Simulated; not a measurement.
# BaTiO₃ at a changed volume — quadrupolar parameters

The cell is an entry of the Crystallography Open Database (COD), relaxed with PBE at fixed cell and then changed (volume scaled by 1.02, ions relaxed).

```
Ba Ti O
1.0
     2.84639    1.64337    2.33308
    -2.84639    1.64337    2.33308
     0.00000   -3.28673    2.33308
Ba Ti O
1 1 3
Direct
  0.99670 0.99670 0.99670
  0.48359 0.48359 0.48359
  0.51080 0.51080 0.01941
  0.01941 0.51080 0.51080
  0.51080 0.01941 0.51080
```

Atom numbers follow the list; atoms alike are taken as one site, whose name carries the number of the first.

The numbers come from a DFT calculation (PBE, plane waves and PAW, scalar-relativistic, 420 eV cutoff, Γ-centred 8×8×8 k-points, Fermi–Dirac smearing 0.02 eV).

V_zz is the principal component of the electric field gradient with the largest magnitude, η = (V_xx − V_yy)/V_zz and C_Q = eQV_zz/h.

137Ba: I = 3/2, Q = 236.0 mb; ⁴⁷Ti: I = 5/2, Q = 302.0 mb; O-17: I = 5/2, Q = -25.58 mb. Q values from Pyykkö, Mol. Phys. 116, 1328 (2018).

```json
{"site": "Ba", "atoms (order as listed)": "1", "first shell": "12 O at 2.77–2.94 Å", "V_xx, V_yy, V_zz (10²¹ V/m²)": "-0.16, -0.16, 0.33", "η": "0.00", "C_Q (MHz)": "1.86"}
{"site": "Ti", "atoms (order as listed)": "2", "first shell": "6 O at 1.88–2.17 Å", "V_xx, V_yy, V_zz (10²¹ V/m²)": "-0.73, -0.73, 1.47", "η": "0.00", "C_Q (MHz)": "10.7"}
{"site": "O", "atoms (order as listed)": "3, 4, 5", "first shell": "2 Ti at 1.88–2.17 Å, angle 171°; also 4 Ba at 2.77–2.94 Å", "V_xx, V_yy, V_zz (10²¹ V/m²)": "-1.06, -1.15, 2.21", "η": "0.04", "C_Q (MHz)": "-1.37"}
```

An axis of threefold or higher order runs through Ba and Ti, so V_zz lies along it and η is zero. At O V_zz points along the line of its two bonds (within 3°).

Without spin–orbit coupling (the program notes it for Ba) the gradients can shift by some per cent, and by up to a factor of two, as the program warns.

Cost: the run behind this (5 atoms in its input) took 33 s of wall time on one thread of Intel Xeon Platinum 8488C (Sapphire Rapids), with a peak memory of 0.51 GiB. The command was `dft run input.yaml --threads 1 --pin off --max-ram 3072MiB --backend cpu --events-out ev --progress --plain --runs-dir out`. The host was shared with other jobs. The program was a development build.
